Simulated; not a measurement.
Crystal: TiO.

```xyz
6
Lattice="4.9891 0.0000 0.0000 -2.4945 4.3207 0.0000 0.0000 0.0000 2.8733" Properties=species:S:1:pos:R:3 pbc="T T T"
Ti    0.0000    0.0000    0.0000
Ti    0.0000    2.8805    1.4367
Ti    2.4945    1.4402    1.4367
O    -0.9839    1.7043    0.0000
O     1.9679    0.0000    0.0000
O     1.5106    2.6164    0.0000
```

The cell comes from a database or a generator and needn't be the stable form of this composition.

Base run:

```yaml
Program: an electronic-structure code
Functional: PBEsol
Potentials_or_basis: built-in PAW
Cutoff: "420 eV (not typed: the program's choice for these potentials)"
k_mesh: 6 × 6 × 9
Occupations: fermi-dirac, width 0.05 eV
Spin: no spin polarisation
Hubbard_terms: Ti d U = 5 eV
```

Its results: pressure 2.7 GPa; largest force 0.135 eV/Å.

Task: After a change of settings the same cell gave: pressure 30.2 GPa; largest force 0.807 eV/Å. Which change was it?
A. hubbard terms from Ti d U = 5 eV to none; hubbard projectors from ortho-atomic (the default) to none
B. hubbard terms from Ti d U = 5 eV to Ti d U = 8 eV
C. hubbard terms from Ti d U = 5 eV to Ti d U = 4 eV

Result: B.

Caveats: U without spin polarisation on a metal has little footing; the PAW data sets come from PBE, with cores solved anew for the run's functional, which leaves a small shift of forces and pressure; the pressure on the cell as given is tens of GPa (some runs).

Wall-clock times with 6 atoms in the input: PBEsol+U band structure (7 runs), 19 to 29 s each; PBEsol band structure, 23 s. They ran on 2 threads of Arm Neoverse V1. Launch command: `dft run input.yaml --threads 2 --pin off --max-ram 5632MiB --backend cpu --events-out ev --progress --plain --runs-dir out`. This isn't a like-for-like benchmark. The hosts were shared, and the program was a development build.
